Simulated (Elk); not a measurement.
# W (Fm-3m) in Elk: notebook

The runs below take W through equation of state, with LDA.

Program: Elk 11.2.3 (patched build). These are calculated values, not measurements. Logs are shortened: lines on timing, memory, paths and dates and some standing lists are left out, and cuts for length are marked.

## (1) The crystal as given

It takes space group Fm-3m (No. 225, cubic). Conventional cell: a = 4.060 Å, b = 4.060 Å, c = 4.060 Å, α = 90.00°, β = 90.00°, γ = 90.00°. W (site symmetry m-3m) has 12 W at 2.87 Å as nearest neighbours.

This isn't the form of W at room conditions, which is bcc.

## (2) Equation of state, LDA, 15.73 Å³/atom (volume scaled by 0.94)

Input file elk.in:

```
tasks
  0

xctype
  3

rgkmax
  10.0

gmaxvr
  20.0

lmaxapw
  10

lmaxo
  8

nrmtscf
  1.5

nxlo
  2

lorbcnd
  .true.

nempty
  8

epspot
  1e-06

epsengy
  1e-05

maxscl
  120

stype
  3

swidth
  0.001837466

tforce
  .true.

sppath
  './'

avec
  0.00000000000 3.75783340576 3.75783340576
  3.75783340576 0.00000000000 3.75783340576
  3.75783340576 3.75783340576 0.00000000000

atoms
  1
  'W.in'
  1
  0.0000000000 0.0000000000 0.0000000000   0.000 0.000 0.000

ngridk
  11 11 11
```

Input file W.in:

```
 'W'                                        : spsymb
 'tungsten'                                 : spname
  -74.0000                                  : spzn
   335119.8193                              : spmass
  0.232495E-06    2.5400    42.8814    700    : rminsp, rmt, rmaxsp, nrmt
  22                                        : nstsp
   1   0   1   2.00000  T                   : nsp, lsp, ksp, occsp, spcore
   2   0   1   2.00000  T
   2   1   1   2.00000  T
   2   1   2   4.00000  T
   3   0   1   2.00000  T
   3   1   1   2.00000  T
   3   1   2   4.00000  T
   3   2   2   4.00000  T
   3   2   3   6.00000  T
   4   0   1   2.00000  T
   4   1   1   2.00000  T
   4   1   2   4.00000  T
   4   2   2   4.00000  T
   4   2   3   6.00000  T
   4   3   3   6.00000  F
   4   3   4   8.00000  F
   5   0   1   2.00000  F
   5   1   1   2.00000  F
   5   1   2   4.00000  F
   5   2   2   3.00000  F
   5   2   3   1.00000  F
   6   0   1   2.00000  F
   1                                        : apword
    0.1500   0  F                           : apwe0, apwdm, apwve
   0                                        : nlx
   8                                        : nlorb
   0   2                                    : lorbl, lorbord
    0.1500   0  F                           : lorbe0, lorbdm, lorbve
    0.1500   1  F
   1   2                                    : lorbl, lorbord
    0.1500   0  F                           : lorbe0, lorbdm, lorbve
    0.1500   1  F
   2   2                                    : lorbl, lorbord
    0.1500   0  F                           : lorbe0, lorbdm, lorbve
    0.1500   1  F
   3   2                                    : lorbl, lorbord
    0.1500   0  F                           : lorbe0, lorbdm, lorbve
    0.1500   1  F
   3   2                                    : lorbl, lorbord
    0.1500   0  F                           : lorbe0, lorbdm, lorbve
   -1.1774   0  T
   0   2                                    : lorbl, lorbord
    0.1500   0  F                           : lorbe0, lorbdm, lorbve
   -2.8962   0  T
   1   2                                    : lorbl, lorbord
    0.1500   0  F                           : lorbe0, lorbdm, lorbve
   -1.4828   0  T
   2   2                                    : lorbl, lorbord
    0.1500   0  F                           : lorbe0, lorbdm, lorbve
   -0.1560   0  T
```

Potentials or basis: APW+lo converged.

Launch:

```bash
$ OMP_NUM_THREADS=2 elk
```

INFO.OUT:

```text
┌─────────────────────────┐
│ Elk code version 11.2.3 │
└─────────────────────────┘

All units are atomic (Hartree, Bohr, etc.)

┌─────────────────────────────────────────────────┐
│ Ground-state run starting from atomic densities │
└─────────────────────────────────────────────────┘

Lattice vectors :
   0.000000000       3.757833406       3.757833406
   3.757833406       0.000000000       3.757833406
   3.757833406       3.757833406       0.000000000

Reciprocal lattice vectors :
 -0.8360116893      0.8360116893      0.8360116893
  0.8360116893     -0.8360116893      0.8360116893
  0.8360116893      0.8360116893     -0.8360116893

Unit cell volume      :    106.1310752
Brillouin zone volume :    2.337206260

Muffin-tin inner radius fraction :   0.1000000000E-01

Nuclei treated as point charges

Species : 1 (W)
 parameters loaded from : W.in
 name : tungsten
 nuclear charge    :   -74.00000000
 electronic charge :    74.00000000
 atomic mass :    335119.8193
 muffin-tin radius :    2.540000000
 number of radial points in muffin-tin :   1049
 inner part over the whole radius :   0.9925078822E-02
 number on inner part of muffin-tin    :    758
 approximate nuclear radius :   0.1010025921E-03
 number of mesh points to nuclear radius :    410
 atomic positions (lattice), magnetic fields (Cartesian) :
  1 :   0.00000000  0.00000000  0.00000000    0.00000000  0.00000000  0.00000000

Total number of atoms per unit cell :    1
Total muffin-tin volume :    68.64197317
 ratio of muffin-tin to unit cell volume :   0.6467660205

Spin treatment :
 spin-unpolarised

Number of Bravais lattice symmetries :   48
Number of crystal symmetries         :   48
Crystal has inversion symmetry
Real symmetric eigensolver will be used

k-point grid :     11    11    11
k-point offset :    0.000000000       0.000000000       0.000000000
k-point set is reduced with full crystal symmetry group
Total number of k-points :       56

Muffin-tin radius times maximum |G+k| :    10.00000000
 using average radius
Maximum |G+k| for APW functions       :    3.937007874
Maximum (1/2)|G+k|²                   :    7.750015500
Maximum |G| for potential and density :    20.00000000
Constant for pseudocharge density :   13
 order of it for each species :   20
 order of it for pair densities of each species (exact exchange by exxq0 0: 22) :   19
Radial integration step length :    1

G-vector grid sizes :     35    35    35
Number of G-vectors :    14331

Maximum angular momentum used for
 APW functions            :   10
 outer part of muffin-tin :    8
 inner part of muffin-tin :    2

Total nuclear charge    :   -74.00000000
Total core charge       :    46.00000000
Total valence charge    :    28.00000000
Total excess charge     :    0.000000000
Total electronic charge :    74.00000000

Effective Wigner radius, rₛ :   0.6995854123

Number of empty states         :      8
Total number of valence states :     23
Total number of core states    :     46

Conduction state local-orbitals added automatically
Third-order local-orbitals added for an l without core states : F
Total number of local-orbitals :    133

Exchange-correlation functional :      3     0     0
 Perdew-Wang/Ceperley-Alder, Phys. Rev. B 45, 13244 (1992)
 gradient requirement :    0
 local density approximation (LDA)

Smearing type :    3
[... 16 lines left out ...]

Energies :
 Fermi                       :     0.32411308332402
 sum of occupied eigenvalues :     -9890.8533159625
 electron kinetic            :      18192.783569515
 core electron kinetic       :      17555.855186033
 Coulomb                     :     -34034.293317987
 Coulomb potential           :     -27661.134300489
 nuclear-nuclear             :     -1670.2912294730
 electron-nuclear            :     -37103.677859814
 Madelung                    :     -20203.726167742
 xc potential                :     -422.50258498852
 exchange                    :     -308.01043255740
 correlation                 :     -7.6641321305738
 electron entropic           :    -0.27601551747413E-03
 total energy                :     -16157.184589175

Density of states at Fermi energy :    23.83239099
 (states/Hartree/unit cell)

Estimated indirect band gap :   0.2470622737E-02
 from k-point 14 to k-point 8
Estimated direct band gap   :   0.1392711168E-01
 at k-point 15

Charges :
 core                        :    46.00000000
 valence                     :    28.00000000
 interstitial                :    1.770082804
 muffin-tins (core leakage)
  species : 1 (W)
   atom 1                    :    72.22991720     ( -0.2959614207E-06)
 total in muffin-tins        :    72.22991720
 total calculated charge     :    74.00016740
 total charge                :    74.00000000
 error                       :   0.1673976243E-03

┌─────────────────┐
│ Loop number : 2 │
└─────────────────┘

Energies :
 Fermi                       :     0.32598154028884
 sum of occupied eigenvalues :     -9890.8184038269
 electron kinetic            :      18192.873672885
 core electron kinetic       :      17555.852727990
 Coulomb                     :     -34034.433749234
 Coulomb potential           :     -27661.072642567
 nuclear-nuclear             :     -1670.2912294730
 electron-nuclear            :     -37104.023280747
 Madelung                    :     -20203.897427950
 xc potential                :     -422.61943414469
 exchange                    :     -308.01626542051
 correlation                 :     -7.6642404067736
 electron entropic           :    -0.27568578767676E-03
 total energy                :     -16157.240857862

Density of states at Fermi energy :    23.80643134
 (states/Hartree/unit cell)

Estimated indirect band gap :   0.2473440713E-02
 from k-point 14 to k-point 8
Estimated direct band gap   :   0.1390590819E-01
 at k-point 15

Charges :
 core                        :    46.00000000
 valence                     :    28.00000000
 interstitial                :    1.768845310
 muffin-tins (core leakage)
  species : 1 (W)
   atom 1                    :    72.23115469     ( -0.2970467747E-06)
 total in muffin-tins        :    72.23115469
 total calculated charge     :    74.00016768
 total charge                :    74.00000000
 error                       :   0.1676799807E-03

RMS change in Kohn-Sham potential (target) :   0.6634823642E-01 (  0.1000000000E-05)
Absolute change in total energy (target)   :   0.5626868723E-01 (  0.1000000000E-04)

[... 13 loops left out; their totals and residuals stand in TOTENERGY.OUT and RMSDVS.OUT ...]

┌──────────────────┐
│ Loop number : 16 │
└──────────────────┘

Energies :
 Fermi                       :     0.54610323028174
 sum of occupied eigenvalues :     -9878.7958554465
 electron kinetic            :      18198.650796729
 core electron kinetic       :      17556.971626382
 Coulomb                     :     -34039.447153393
 Coulomb potential           :     -27658.108664033
 nuclear-nuclear             :     -1670.2912294730
 electron-nuclear            :     -37117.358790341
 Madelung                    :     -20210.392821377
 xc potential                :     -419.33798814276
 exchange                    :     -308.24505820837
 correlation                 :     -7.6691468182336
 electron entropic           :    -0.31668526460634E-03
 total energy                :     -16156.710878376

Density of states at Fermi energy :    27.04888946
 (states/Hartree/unit cell)

Estimated indirect band gap :   0.3196393899E-02
 from k-point 14 to k-point 8
Estimated direct band gap   :   0.1283894182E-01
 at k-point 15

Charges :
 core                        :    46.00000000
 valence                     :    28.00000000
 interstitial                :    1.694353584
 muffin-tins (core leakage)
  species : 1 (W)
   atom 1                    :    72.30564642     ( -0.3434921183E-06)
 total in muffin-tins        :    72.30564642
 total calculated charge     :    74.00018716
 total charge                :    74.00000000
 error                       :   0.1871641255E-03

RMS change in Kohn-Sham potential (target) :   0.1379842077E-07 (  0.1000000000E-05)
Absolute change in total energy (target)   :   0.8816268746E-05 (  0.1000000000E-04)

Convergence targets achieved

┌──────────────────┐
│ Loop number : 17 │
└──────────────────┘

Energies :
 Fermi                       :     0.54610321214997
 sum of occupied eigenvalues :     -9878.7958568441
 electron kinetic            :      18198.650795530
 core electron kinetic       :      17556.971625470
 Coulomb                     :     -34039.447153105
 Coulomb potential           :     -27658.108663803
 nuclear-nuclear             :     -1670.2912294730
 electron-nuclear            :     -37117.358790128
 Madelung                    :     -20210.392821204
 xc potential                :     -419.33798857084
 exchange                    :     -308.24505820735
 correlation                 :     -7.6691468184212
 electron entropic           :    -0.31668527579612E-03
 total energy                :     -16156.710879287

Density of states at Fermi energy :    27.04889073
 (states/Hartree/unit cell)

Estimated indirect band gap :   0.3196393404E-02
 from k-point 14 to k-point 8
Estimated direct band gap   :   0.1283894151E-01
 at k-point 15

Charges :
 core                        :    46.00000000
 valence                     :    28.00000000
 interstitial                :    1.694353576
 muffin-tins (core leakage)
  species : 1 (W)
   atom 1                    :    72.30564642     ( -0.3434921823E-06)
 total in muffin-tins        :    72.30564642
 total calculated charge     :    74.00018716
 total charge                :    74.00000000
 error                       :   0.1871641324E-03

┌──────────────────────────────┐
│ Self-consistent loop stopped │
└──────────────────────────────┘

Wrote STATE.OUT

Forces :
 species :    1 (W)
  atom :    1
   Hellmann-Feynman          :    -0.00000000    0.00000000    0.00000000
   IBS                       :     0.00000000   -0.00000000    0.00000000
   total force               :     0.00000000    0.00000000    0.00000000
   total magnitude           :     0.00000000
```

Wall time 31 s (2 threads of Arm Neoverse N1, shared host); peak memory 0.09 GiB.

Results:

* Free energy: -439646.5002 eV
* Band gap on the k mesh: none (metal or under the smearing width)
* Density of states at the Fermi level: 0.99 states/eV per cell

## (3) Equation of state, LDA, 16.06 Å³/atom (volume scaled by 0.96)

elk.in: that of step 2 with these lines changed.

```diff
@@ -52,5 +52,5 @@
 avec
-  0.00000000000 3.75783340576 3.75783340576
-  3.75783340576 0.00000000000 3.75783340576
-  3.75783340576 3.75783340576 0.00000000000
+  0.00000000000 3.78429789330 3.78429789330
+  3.78429789330 0.00000000000 3.78429789330
+  3.78429789330 3.78429789330 0.00000000000
```

W.in is that of step 2.

Potentials or basis: APW+lo converged.

Launch:

```bash
$ OMP_NUM_THREADS=2 elk
```

Wall time 31 s (2 threads of Arm Neoverse N1, shared host); peak memory 0.1 GiB.

It converged, with:

```
Free energy                          : -439646.4930 eV
Band gap on the k mesh               : none (metal or under the smearing width)
Density of states at the Fermi level : 0.98 states/eV per cell
```

## (4) Equation of state, LDA, 16.40 Å³/atom (volume scaled by 0.98)

elk.in: that of step 3 with these lines changed.

```diff
@@ -52,5 +52,5 @@
 avec
-  0.00000000000 3.78429789330 3.78429789330
-  3.78429789330 0.00000000000 3.78429789330
-  3.78429789330 3.78429789330 0.00000000000
+  0.00000000000 3.81039732410 3.81039732410
+  3.81039732410 0.00000000000 3.81039732410
+  3.81039732410 3.81039732410 0.00000000000
```

W.in is that of step 3.

Launch:

```bash
$ OMP_NUM_THREADS=2 elk
```

Run time: 31 s. Hardware: 2 threads of Arm Neoverse N1, shared host; peak memory 0.09 GiB.

The run converged. Its results:

- Free energy: -439646.4732 eV
- Band gap on the k mesh: none (metal or under the smearing width)
- Density of states at the Fermi level: 0.99 states/eV per cell

## (5) Equation of state, LDA, 16.73 Å³/atom

elk.in: that of step 4 with these lines changed.

```diff
@@ -52,5 +52,5 @@
 avec
-  0.00000000000 3.81039732410 3.81039732410
-  3.81039732410 0.00000000000 3.81039732410
-  3.81039732410 3.81039732410 0.00000000000
+  0.00000000000 3.83614403299 3.83614403299
+  3.83614403299 0.00000000000 3.83614403299
+  3.83614403299 3.83614403299 0.00000000000
```

W.in is that of step 4.

Launch:

```bash
$ OMP_NUM_THREADS=2 elk
```

Wall time 32 s (2 threads of Arm Neoverse N1, shared host); peak memory 0.1 GiB.

The run converged. Its results:

```yaml
Free_energy: -439646.4418 eV
Band_gap_on_the_k_mesh: none (metal or under the smearing width)
Density_of_states_at_the_Fermi_level: 1.01 states/eV per cell
```

## (6) Equation of state, LDA, 17.07 Å³/atom (volume scaled by 1.02)

elk.in: that of step 5 with these lines changed.

```diff
@@ -52,5 +52,5 @@
 avec
-  0.00000000000 3.83614403299 3.83614403299
-  3.83614403299 0.00000000000 3.83614403299
-  3.83614403299 3.83614403299 0.00000000000
+  0.00000000000 3.86154970074 3.86154970074
+  3.86154970074 0.00000000000 3.86154970074
+  3.86154970074 3.86154970074 0.00000000000
```

W.in is that of step 5.

Potentials or basis: APW+lo converged.

Launch:

```bash
$ OMP_NUM_THREADS=2 elk
```

Wall time 32 s (2 threads of Arm Neoverse N1, shared host); peak memory 0.1 GiB.

It converged, with:

* Free energy: -439646.4001 eV
* Band gap on the k mesh: none (metal or under the smearing width)
* Density of states at the Fermi level: 1.05 states/eV per cell

## (7) Equation of state, LDA, 17.40 Å³/atom (volume scaled by 1.04)

elk.in: that of step 6 with these lines changed.

```diff
@@ -52,5 +52,5 @@
 avec
-  0.00000000000 3.86154970074 3.86154970074
-  3.86154970074 0.00000000000 3.86154970074
-  3.86154970074 3.86154970074 0.00000000000
+  0.00000000000 3.88662540152 3.88662540152
+  3.88662540152 0.00000000000 3.88662540152
+  3.88662540152 3.88662540152 0.00000000000
```

W.in is that of step 6.

Launch:

```bash
$ OMP_NUM_THREADS=2 elk
```

Wall time 32 s (2 threads of Arm Neoverse N1, shared host); peak memory 0.1 GiB.

It converged, with:

```yaml
Free_energy: -439646.3494 eV
Band_gap_on_the_k_mesh: none (metal or under the smearing width)
Density_of_states_at_the_Fermi_level: 1.09 states/eV per cell
```

## (8) Equation of state, LDA, 17.73 Å³/atom (volume scaled by 1.06)

elk.in: that of step 7 with these lines changed.

```diff
@@ -52,5 +52,5 @@
 avec
-  0.00000000000 3.88662540152 3.88662540152
-  3.88662540152 0.00000000000 3.88662540152
-  3.88662540152 3.88662540152 0.00000000000
+  0.00000000000 3.91138164466 3.91138164466
+  3.91138164466 0.00000000000 3.91138164466
+  3.91138164466 3.91138164466 0.00000000000
```

W.in is that of step 7.

Launch:

```bash
$ OMP_NUM_THREADS=2 elk
```

It took 32 s on 2 threads of Arm Neoverse N1, shared host; peak memory 0.1 GiB.

The run converged. Its results:

```yaml
Free_energy: -439646.2905 eV
Band_gap_on_the_k_mesh: none (metal or under the smearing width)
Density_of_states_at_the_Fermi_level: 1.14 states/eV per cell
```

## (9) Equation of state, LDA

Potentials or basis: APW+lo converged.

No new run: the results of the series are fitted here.

Results:

| Item | Value |
| --- | --- |
| Equilibrium volume | 15.72 Å³/atom (rough: see the caveat) |
| Bulk modulus | 322 GPa (rough) |

Energy against volume, from the lowest point:
```
volume (Å³/atom)  energy (meV/atom)
          15.727               0.00
          16.062               7.19
          16.396              27.05
          16.731              58.37
          17.065             100.05
          17.400             150.78
          17.735             209.69
```

Caveat: the minimum lies near or beyond the end of the volumes run.
